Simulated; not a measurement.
GeAs, DFT, r2SCAN, PAW with the program's default frozen-core files, scalar-relativistic, run on 1 thread of AMD EPYC 7R43 64-Core Processor (Zen 3) on a shared host.

The cell comes from COD entry 1528444, which wasn't checked; take it as a given geometry.

Command: `dft run input.yaml --threads 1 --pin off --max-ram 2048MiB --backend cpu --events-out ev --progress --plain --runs-dir out`

```yaml
crystal:
  lattice:
    - [-1.8575, 1.8575, 2.916]
    - [1.8575, -1.8575, 2.916]
    - [1.8575, 1.8575, -2.916]
  atoms:
    - { symbol: Ge, position: [0.0, 0.0, 0.0] }
    - { symbol: As, position: [0.414, 0.414, 0.0] }
kpoints:
  mp_grid: { grid: [14, 14, 14] }
  band_path:
    path:
      - [0.0, 0.0, 0.0]
      - [0.0, 0.0, 0.5]
      - [0.25, 0.25, 0.25]
      - [0.0, 0.5, 0.0]
      - [0.0, 0.0, 0.0]
      - [0.5, 0.5, -0.5]
      - [0.3514431238, 0.6485568762, -0.3514431238]
      - [-0.3514431238, 0.3514431238, 0.3514431238]
      - [0.0, 0.0, 0.0]
    npoints: 5
scf:
  occupations: { method: fermi_dirac, width: 0.05 }
hamiltonian:
  xc: r2scan
  pseudopotentials: { kind: paw }
output:
  forces: true
  stress: true
  eigenvalues: true
  efg: { contact_densities: true }
  write_density: true
  write_potential: true
  elf: true
  volumetric_format: npy
```

(1) How large is the problem that the program sets up?

(2) Estimate the wall time and the peak memory.

(3) And the same cell and mesh by full-potential LAPW, asked for forces, stress, eigenvalues and the same band path, on the same hardware?

## Answers

(1) 244 irreducible k-points, 1023 plane waves at Γ, 19 bands.

(2) 39 s of wall time for 7 SCF iterations, with a peak of 0.71 GiB. Times on shared machines scatter by tens of per cent.

(3) 2.3 min, peak memory 0.9 GiB.
